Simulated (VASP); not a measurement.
# GaSb: training a force field on the fly

GaSb, F-43m (no. 216), 64 atoms in the cell. PBE, machine-learned force field trained on the fly; PAW potentials Sb, Ga (PBE set).

## Input

INCAR.step1:
```
SYSTEM = GaSb
PREC     = Normal         ! precision mode
ENCUT    = 240            ! plane-wave cutoff, eV
EDIFF    = 1E-5           ! SCF threshold, eV
LREAL    = Auto         
ALGO     = Fast           ! electronic algorithm
NELMIN   = 4            
NELM     = 100            ! most SCF steps
ISYM     = 0            
ISMEAR   = 0              ! smearing method
SIGMA    = 0.05           ! smearing width, eV
LWAVE    = .FALSE.        ! write WAVECAR
LCHARG   = .FALSE.        ! write CHGCAR
IBRION   = 0              ! ionic algorithm
ISIF     = 2              ! what is computed and relaxed
TEBEG    = 750          
POTIM    = 2.0            ! step
RANDOM_SEED= 172016 0 0   
MDALGO   = 1            
ANDERSEN_PROB= 0.1          
NSW      = 80             ! ionic steps
ML_LMLFF = .TRUE.       
ML_MODE  = train        
ML_CTIFOR= 1E-6         
ML_ICRITERIA= 0            
ML_NMDINT= 1             
```

INCAR.step2, as INCAR.step1 but for:
```
- TEBEG = 750
- RANDOM_SEED = 172016 0 0
- MDALGO = 1
- ANDERSEN_PROB = 0.1
- NSW = 80
- ML_CTIFOR = 1E-6
- ML_ICRITERIA = 0
- ML_NMDINT = 1
+ TEBEG = 450
+ RANDOM_SEED = 93994 0 0
+ MDALGO = 3
+ LANGEVIN_GAMMA = 10 10
+ NSW = 1500
+ TEEND = 938
+ ML_CTIFOR = 0.02
```

INCAR.step3:
```
SYSTEM = GaSb
PREC     = Normal         ! precision mode
ENCUT    = 240            ! plane-wave cutoff, eV
EDIFF    = 1E-5           ! SCF threshold, eV
LREAL    = Auto         
ALGO     = Fast           ! electronic algorithm
NELMIN   = 4            
NELM     = 100            ! most SCF steps
ISYM     = 0            
ISMEAR   = 0              ! smearing method
SIGMA    = 0.05           ! smearing width, eV
LWAVE    = .FALSE.        ! write WAVECAR
LCHARG   = .FALSE.        ! write CHGCAR
ML_LMLFF = .TRUE.       
ML_MODE  = refit         
```

INCAR.step4, as INCAR.step3 but for:
```
- EDIFF = 1E-5
- LREAL = Auto
- ALGO = Fast
- NELMIN = 4
- NELM = 100
- ML_MODE = refit
+ ML_MODE = run
+ NWRITE = 2
+ IBRION = -1
+ NSW = 0
```

INCAR.step5:
```
SYSTEM = GaSb
PREC     = Normal         ! precision mode
ENCUT    = 240            ! plane-wave cutoff, eV
EDIFF    = 1E-5           ! SCF threshold, eV
LREAL    = Auto         
ALGO     = Fast           ! electronic algorithm
NELMIN   = 4            
NELM     = 100            ! most SCF steps
ISYM     = 0            
ISMEAR   = 0              ! smearing method
SIGMA    = 0.05           ! smearing width, eV
LWAVE    = .FALSE.        ! write WAVECAR
LCHARG   = .FALSE.        ! write CHGCAR
```

INCAR.step6:
```
SYSTEM = GaSb
PREC     = Normal         ! precision mode
ENCUT    = 240            ! plane-wave cutoff, eV
ISYM     = 0            
ISMEAR   = 0              ! smearing method
SIGMA    = 0.05           ! smearing width, eV
LWAVE    = .FALSE.        ! write WAVECAR
LCHARG   = .FALSE.        ! write CHGCAR
ML_LMLFF = .TRUE.       
ML_MODE  = run          
NWRITE   = 0            
IBRION   = 2              ! ionic algorithm
NSW      = 300            ! ionic steps
EDIFFG   = -2E-4          ! ionic threshold
ISIF     = 2              ! what is computed and relaxed
```

INCAR.step9, as INCAR.step6 but for:
```
- IBRION = 2
- NSW = 300
- EDIFFG = -2E-4
+ IBRION = 6
+ NFREE = 2
+ POTIM = 0.01
+ NSW = 1
+ PHON_LMC = .TRUE.
+ PHON_NSTRUCT = -1
```

KPOINTS:
```
k-points
0
Gamma
  1 1 1
```

POSCAR.step1:
```
GaSb
1.0
   12.2360000000      0.0000000000      0.0000000000
    0.0000000000     12.2360000000      0.0000000000
    0.0000000000      0.0000000000     12.2360000000
Sb Ga
32 32
Direct
    0.1212793700      0.1325144800      0.1237833200
    0.1182487900      0.1224022900      0.6299228700
    0.1300355100      0.6243076000      0.1268012300
    0.1176572600      0.6246419200      0.6199518600
    0.6230478700      0.1240817400      0.1291482500
    0.6245271700      0.1221444000      0.6186275700
    0.6303027800      0.6246583900      0.1220190700
    0.6209808800      0.6182696900      0.6253481700
    0.1231481800      0.3810496400      0.3807611100
    0.1260312600      0.3742177200      0.8756673600
    0.1204080300      0.8709372900      0.3794649100
    0.1276497800      0.8757577400      0.8598366900
    0.6228972900      0.3793574500      0.3742581300
    0.6289640600      0.3773288300      0.8761195700
    0.6251713500      0.8691337900      0.3743895700
    0.6315967100      0.8677383900      0.8782734800
    0.3696667300      0.1174297000      0.3730899500
    0.3765319400      0.1264904100      0.8780943700
    0.3725656900      0.6231915900      0.3816068000
    0.3752801100      0.6239243900      0.8768284000
    0.8732132600      0.1220371800      0.3841569700
    0.8708439100      0.1249575000      0.8782889500
    0.8708360900      0.6256881300      0.3803328800
    0.8798246800      0.6210114700      0.8738865700
    0.3728294300      0.3774340200      0.1282564200
    0.3772580900      0.3726682600      0.6242799600
    0.3712933200      0.8821752500      0.1279812000
    0.3762141000      0.8713806700      0.6194606500
    0.8764233700      0.3774389900      0.1256365800
    0.8739310800      0.3753387800      0.6258815200
    0.8779861900      0.8746648200      0.1287281600
    0.8734743700      0.8766925000      0.6173706600
    0.0094894900      0.0048041000     -0.0039452400
   -0.0062453600     -0.0007117800      0.5000331300
    0.0024949600      0.5072132400     -0.0017274200
    0.0049109400      0.5007559200      0.5072139900
    0.5017503000     -0.0015417100      0.0084839600
    0.4937808300      0.0011249200      0.5011918300
    0.4996548700      0.4991955800      0.0035292800
    0.5016757500      0.5038264000      0.4985096400
   -0.0072897900      0.2462119200      0.2509963700
    0.0044368900      0.2509492100      0.7513484100
    0.0032867100      0.7486709400      0.2550167100
    0.0097195000      0.7532447100      0.7582141800
    0.4988970500      0.2459513900      0.2527772200
    0.4946159400      0.2467554400      0.7429466000
    0.5003414400      0.7520592200      0.2486413200
    0.4915091800      0.7466208300      0.7522791700
    0.2438790300      0.0006266600      0.2458916400
    0.2510668200     -0.0050173500      0.7458973000
    0.2520945800      0.4970734000      0.2457310900
    0.2459869400      0.5029907300      0.7476639300
    0.7514315800      0.0073220800      0.2477000200
    0.7516424600      0.0008059300      0.7559393600
    0.7456366700      0.5100190000      0.2476311100
    0.7518913100      0.4987613800      0.7499148600
    0.2587952900      0.2548873300     -0.0011581000
    0.2479518400      0.2421381000      0.5055416700
    0.2459801100      0.7558213900     -0.0014550900
    0.2530861900      0.7530942000      0.4996780600
    0.7555674000      0.2585705300      0.0004266800
    0.7504826800      0.2478893200      0.4945469200
    0.7467787300      0.7545795800     -0.0080293100
    0.7522030600      0.7478980300      0.5037517800
```

Commands (each step's output is kept before the next begins):
```
cat potpaw_PBE.64/Sb/POTCAR potpaw_PBE.64/Ga/POTCAR > POTCAR
cp INCAR.step1 INCAR
cp POSCAR.step1 POSCAR
mpirun -np 8 vasp_gam > vasp.out
cp ML_ABN ../ML_AB
cp CONTCAR POSCAR
cp ../ML_AB ML_AB
cp INCAR.step2 INCAR
mpirun -np 8 vasp_gam > vasp.out
cp ML_ABN ../ML_AB
cp CONTCAR POSCAR
cp ../ML_AB ML_AB
cp INCAR.step3 INCAR
mpirun -np 8 vasp_gam > vasp.out
cp ML_FFN ../ML_FF
cp ../ML_FF ML_FF
rm ML_AB
cp INCAR.step4 INCAR
mpirun -np 8 vasp_gam > vasp.out
cp INCAR.step5 INCAR
mpirun -np 8 vasp_gam > vasp.out
cp INCAR.step6 INCAR
cp POSCAR.step1 POSCAR
mpirun -np 8 vasp_gam > vasp.out
cp CONTCAR ../POSCAR.min
cp CONTCAR POSCAR
cp INCAR.step5 INCAR
mpirun -np 8 vasp_gam > vasp.out
cp INCAR.step4 INCAR
mpirun -np 8 vasp_gam > vasp.out
cp INCAR.step9 INCAR
mpirun -np 8 vasp_gam > vasp.out
cp DYNMATFULL ../DYNMATFULL
```

## Result

- Force error of the fit (eV/Å): 0.049
- Energy error of the fit (eV/atom): 0.0007
- DFT steps: 175

The training runs are MD at 450 to 938 K, 3.2 ps in all.

Between the last frame of the training run and the structure relaxed on the force field, the force field gives 7.828 eV and DFT 7.938 eV.

So the force field is off by 0.11 eV there.

ML_LOGFILE.step1:
```
# STATUS This line describes the overall status of each step.
# STATUS
# STATUS nstep ..... MD time step or input structure counter
# STATUS state ..... One-word description of step action
# STATUS             - "accurate"  (1) : Errors are low, force field is used
# STATUS             - "threshold" (2) : Errors exceeded threshold, structure is sampled from ab initio
# STATUS             - "learning"  (3) : Stored configurations are used for training force field
# STATUS             - "critical"  (4) : Errors are high, ab initio sampling and learning is enforced
# STATUS             - "predict"   (5) : Force field is used in prediction mode only, no error checking
# STATUS             - "predfast"  (6) : Prediction mode only, no error checking, no error estimates
# STATUS             - "interval"  (7) : Errors exceeded threshold, but too close to last sampling (ML_NMDINT)
# STATUS is ........ Integer representation of above one-word description (integer in parenthesis)
# STATUS doabin .... Perform ab initio calculation (T/F)
# STATUS iff ....... Force field available (T/F, False after startup hints to possible convergence problems)
[... 34 lines left out ...]
BEEF                   77   2.01041812E-06   1.30143118E-02   4.93957270E-03   1.00000000E-06   6.02057083E-02   4.84876622E-02
BEEF                   78   2.01255263E-06   1.35726882E-02   5.01659963E-03   1.00000000E-06   6.05607502E-02   4.90892701E-02
BEEF                   79   1.96281134E-06   1.34836927E-02   4.94794131E-03   1.00000000E-06   6.06760725E-02   4.85979527E-02
BEEF                   80   1.95821766E-06   1.38341170E-02   4.97553543E-03   1.00000000E-06   6.06270734E-02   4.86947209E-02
ERR                    77   1.92426874E-04   3.73430311E-02   4.75497569E-01
ERR                    78   1.88624683E-04   3.77551488E-02   4.93477809E-01
ERR                    79   2.07425957E-04   3.74594493E-02   4.76424210E-01
ERR                    80   2.14901158E-04   3.76520060E-02   4.80847426E-01
```

ML_LOGFILE.step2:
```
# STATUS This line describes the overall status of each step.
# STATUS
# STATUS nstep ..... MD time step or input structure counter
# STATUS state ..... One-word description of step action
# STATUS             - "accurate"  (1) : Errors are low, force field is used
# STATUS             - "threshold" (2) : Errors exceeded threshold, structure is sampled from ab initio
# STATUS             - "learning"  (3) : Stored configurations are used for training force field
# STATUS             - "critical"  (4) : Errors are high, ab initio sampling and learning is enforced
# STATUS             - "predict"   (5) : Force field is used in prediction mode only, no error checking
# STATUS             - "predfast"  (6) : Prediction mode only, no error checking, no error estimates
# STATUS             - "interval"  (7) : Errors exceeded threshold, but too close to last sampling (ML_NMDINT)
# STATUS is ........ Integer representation of above one-word description (integer in parenthesis)
# STATUS doabin .... Perform ab initio calculation (T/F)
# STATUS iff ....... Force field available (T/F, False after startup hints to possible convergence problems)
[... 34 lines left out ...]
BEEF                 1497   3.76666093E-06   5.62808257E-02   1.06050162E-02   3.41513277E-02   1.74546348E-01   1.37236100E-01
BEEF                 1498   3.74976774E-06   5.48284128E-02   1.05201326E-02   3.41513277E-02   1.74364666E-01   1.37174001E-01
BEEF                 1499   3.69961093E-06   5.25932753E-02   1.03807706E-02   3.41513277E-02   1.73298868E-01   1.36527576E-01
BEEF                 1500   3.44330502E-06   3.60601754E-02   9.21975574E-03   3.51292138E-02   1.39212596E-01   1.12325151E-01
ERR                  1308   6.40937029E-04   4.83964198E-02   8.21066900E-01
ERR                  1363   6.66517428E-04   4.92967424E-02   8.25791349E-01
ERR                  1479   6.93970796E-04   5.02178513E-02   8.32265186E-01
ERR                  1500   7.09001418E-04   5.04274550E-02   8.33702942E-01
```

ML_LOGFILE.step3:
```
# STATUS This line describes the overall status of each step.
# STATUS
# STATUS nstep ..... MD time step or input structure counter
# STATUS state ..... One-word description of step action
# STATUS             - "accurate"  (1) : Errors are low, force field is used
# STATUS             - "threshold" (2) : Errors exceeded threshold, structure is sampled from ab initio
# STATUS             - "learning"  (3) : Stored configurations are used for training force field
# STATUS             - "critical"  (4) : Errors are high, ab initio sampling and learning is enforced
# STATUS             - "predict"   (5) : Force field is used in prediction mode only, no error checking
# STATUS             - "predfast"  (6) : Prediction mode only, no error checking, no error estimates
# STATUS             - "interval"  (7) : Errors exceeded threshold, but too close to last sampling (ML_NMDINT)
# STATUS is ........ Integer representation of above one-word description (integer in parenthesis)
# STATUS doabin .... Perform ab initio calculation (T/F)
# STATUS iff ....... Force field available (T/F, False after startup hints to possible convergence problems)
[... 19 lines left out ...]
# BEEF bee_max_stress ... Bayesian error estimate of stresses (max) (kB)
# BEEF bee_ave_stress ... Bayesian error estimate of stresses (average) (kB)
# BEEF              nstep       bee_energy    bee_max_force    bee_ave_force        threshold   bee_max_stress   bee_ave_stress
# BEEF                  2                3                4                5                6                7                8
# SPRSC This line shows the results of sparsification regarding the number
# SPRSC of reference structures and local reference configurations.
# SPRSC
STATUS                  0  learning  3      T      F         0         0
STATUS                  1  accurate  1      F      T         1         1
SPRSC                   0       174       174 Sb       357       357 Ga       369       369
ERR                     0   6.54116280E-04   4.86456636E-02   7.66986970E-01
```

VASP 6.6.1 took 592 s on 8 cores (Intel Xeon 6975P-C (Granite Rapids)), a shared host.
